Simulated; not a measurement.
The cell comes from COD entry 1528933, which wasn't checked; take it as a given geometry. The listed cell was then made from it by scaling, straining or moving an atom.

An input for MoSe2: DFT, PBEsol, all-electron LAPW, scalar-relativistic.

Command: `dft run input.yaml --threads 1 --pin off --max-ram 4096MiB --backend cpu --events-out ev --progress --plain --runs-dir out` The run took 11 min on 1 thread of Arm Neoverse V1, on a shared host, peak memory 1.6 GiB.

```yaml
crystal:
  lattice:
    - [1.6514694282, 0.9534763189, 6.4854752408]
    - [-1.6514694282, 0.9534763189, 6.4854752408]
    - [0.0, -1.9069526378, 6.4854752408]
  atoms:
    - { symbol: Mo, position: [0.6667, 0.6667, 0.6667] }
    - { symbol: Se, position: [0.2503666667, 0.2503666667, 0.2503666667] }
    - { symbol: Se, position: [0.4167, 0.4167, 0.4167] }
kpoints:
  mp_grid: { grid: [14, 14, 14] }
  band_path:
    path:
      - [0.0, 0.0, 0.0]
      - [-0.5, -0.5, -0.5]
      - [-0.5, -0.1810760353, -0.8189239647]
      - [-0.1810760353, 0.1810760353, -0.5]
      - [0.0, 0.0, -0.5]
      - [0.0, 0.0, 0.0]
      - [0.0, 0.3405380176, -0.3405380177]
      - [-0.3405380177, 0.0, -0.6594619824]
      - [-0.5, 0.0, -0.5]
    npoints: 5
scf:
  occupations: { method: fermi_dirac, width: 0.08 }
hamiltonian:
  xc: pbesol
  pseudopotentials: { kind: all_electron, lapw: { basis_error: 0.0005 } }
output:
  forces: true
  stress: true
  eigenvalues: true
```

Set-up and iterations as logged by the program (the results part is left out, to be predicted):

```
LAPW: plane waves up to 9.112 Å⁻¹, error target 5.0e-4 eV per atom; small_component_spin mean_spin; Se in spheres of 1.237 Å, 24 of its electrons in bands, Dirac shells []; Mo in spheres of 1.262 Å, 32 of its electrons in bands, Dirac shells []
Engine: dft
Pseudopotentials: kind: all_electron
Pseudopotential: Mo, LAPW, valence charge 32, Koelling and Harmon's equation, gaussian nucleus
Pseudopotential: Se, LAPW, valence charge 24, Koelling and Harmon's equation, gaussian nucleus
Functional definition: PBEsol
  exchange = pbesol_x
  correlation = pbesol_c
Crystal: 3 atoms, lattice volume = 61.274 Å³
Basis set: ecut = 316.3537669093178 eV, 775 PW (Γ), FFT grids on a1−a3, a2−a3, a3, exchange–correlation at level 2
Bands: 48, of which v1, the nominal top of the filled ones, is band 40 counted from 1 (39 counted from 0)
Symmetry: 6 space group operations
Space group: R3m (ITA 160), of the structure as read, at distance tolerance 3.9e-5 Å
k-points: 288 of 2744 (time reversal used)
Non-local potential: Mo, projectors of the file, none
Non-local potential: Se, projectors of the file, none
Initial density: superposition of atomic densities (chi_scale 0.1, normalization cell, long waves kept (reshape's long-wave potential 0.19 eV rms))
Initial wavefunctions: plane waves of lowest kinetic energy (no species holds an atomic orbital)
Functional: x = pbesol(κ = 0.804, μ = 0.12345679012345678), c = pbesol(β = 0.046)
iter 1 solved again at ethr=2.63e-3 eV; its pass at ethr=1.00e-1 eV (dr2=2.10e0 eV) is discarded
SCF iter   1: F=—  HF=-242284.002694 eV  |F-HF|=—  |Δ(HF+E_count)|=         —  Δρ=5.12e-2  dr2=2.10e0  ethr=2.63e-3  ⟨swp⟩=2.0  Hψ=85480  notcnv=0
SCF iter   2: F=—  HF=-242283.538741 eV  |F-HF|=—  |Δ(HF+E_count)|=   4.64e-1  Δρ=3.04e-2  dr2=2.63e0  ethr=2.63e-3  ⟨swp⟩=2.7  Hψ=43162  notcnv=0
SCF iter   3: F=—  HF=-242283.134520 eV  |F-HF|=—  |Δ(HF+E_count)|=   4.04e-1  Δρ=1.64e-2  dr2=2.41e-1  ethr=2.63e-3  ⟨swp⟩=2.0  Hψ=38331  notcnv=0
iter 4 solved again at ethr=1.52e-5 eV; its pass at ethr=3.02e-4 eV (dr2=1.22e-2 eV) is discarded
SCF iter   4: F=—  HF=-242283.062053 eV  |F-HF|=—  |Δ(HF+E_count)|=         —  Δρ=2.53e-3  dr2=1.22e-2  ethr=1.52e-5  ⟨swp⟩=2.0  Hψ=71434  notcnv=0
the basis was enlarged: its passes take 519.5 KiB over the memory plan, 1 of 1 planned eigensolver slots
SCF iter   5: F=—  HF=-242283.060911 eV  |F-HF|=—  |Δ(HF+E_count)|=   1.14e-3  Δρ=1.49e-3  dr2=2.60e-3  ethr=1.52e-5  ⟨swp⟩=2.0  Hψ=40936  notcnv=0
SCF iter   6: F=—  HF=-242283.060555 eV  |F-HF|=—  |Δ(HF+E_count)|=   3.56e-4  Δρ=7.83e-4  dr2=7.92e-4  ethr=3.25e-6  ⟨swp⟩=2.0  Hψ=40937  notcnv=0
SCF iter   7: F=—  HF=-242283.060585 eV  |F-HF|=—  |Δ(HF+E_count)|=   3.08e-5  Δρ=1.95e-4  dr2=7.59e-5  ethr=9.90e-7  ⟨swp⟩=2.1  Hψ=40962  notcnv=0
SCF iter   8: F=—  HF=-242283.060595 eV  |F-HF|=—  |Δ(HF+E_count)|=   9.89e-6  Δρ=1.15e-4  dr2=2.15e-5  ethr=9.49e-8  ⟨swp⟩=2.3  Hψ=41030  notcnv=0
SCF iter   9: F=—  HF=-242283.060596 eV  |F-HF|=—  |Δ(HF+E_count)|=   6.65e-7  Δρ=2.01e-5  dr2=4.59e-7  ethr=2.68e-8  ⟨swp⟩=2.6  Hψ=41235  notcnv=0
SCF iter  10: F=—  HF=-242283.060596 eV  |F-HF|=—  |Δ(HF+E_count)|=   3.40e-7  Δρ=8.57e-6  dr2=1.09e-7  ethr=5.74e-10  ⟨swp⟩=3.0  Hψ=42458  notcnv=0
SCF iter  11: F=-242283.060596 eV  HF=-242283.060596 eV  |F-HF|=9.11e-9  |Δ(HF+E_count)|=  9.31e-10  Δρ=3.55e-6  dr2=1.14e-8  ethr=1.36e-10  ⟨swp⟩=3.0  Hψ=41728  notcnv=0
```

What pressure will this run report?

1.52 GPa (positive in compression).

How large will the largest force be?

0.643 eV/Å.

Is there a band gap?

0.86 eV, indirect from T (-0.5, -0.5, -0.5) to the line S0 (0, 0.341, -0.341)–S2 (-0.341, 0, -0.659).
